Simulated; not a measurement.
# ZrO₂ — 91Zr nuclear quadrupole resonance

Cell: a Materials Project structure (computed, not necessarily an observed phase).

Space group Pbca (No. 61); a = 5.0981, b = 10.0931, c = 5.2714 Å.

| site | Wyckoff | site symmetry | x | y | z |
| --- | --- | --- | --- | --- | --- |
| Zr | 8c | 1 | 0.7531 | 0.3845 | 0.9659 |
| O9 | 8c | 1 | 0.6278 | 0.2899 | 0.6253 |
| O17 | 8c | 1 | 0.9975 | 0.4776 | 0.2612 |

One atom of each set is listed.

The numbers come from a DFT calculation (PBE, plane waves and PAW, scalar-relativistic, 420 eV cutoff, Γ-centred 5×3×4 k-points, Fermi–Dirac smearing 0.02 eV).

91Zr: I = 5/2, Q = -176.0 mb (year-2017 value). Static lattice, zero field.

Problem. The simulated lines lie at 3.28, 6.37 MHz. What are |C_Q|, η and |V_zz| at Zr?

Solution. For I = 5/2 and η = 0 the lines are 3|C_Q|/20 and twice that; η pulls their ratio below 2. Here |C_Q| = 21.3 MHz, η = 0.15 and |V_zz| = 5.01 × 10²¹ V/m². The calculation gives V_zz positive; the lines don't show the sign. The site has 7 O at 2.05–2.23 Å.

Without spin–orbit coupling (the program notes it for Zr) the gradients can shift by some per cent, and by up to a factor of two, as the program warns.

Time and hardware: a run of the calculation behind this (24 atoms in its input) took 74 s on one thread of Arm Neoverse V1. The command was `dft run input.yaml --threads 1 --pin off --max-ram 2560MiB --backend cpu --events-out ev --progress --plain --runs-dir out`. The host was shared, and the program was a development build.
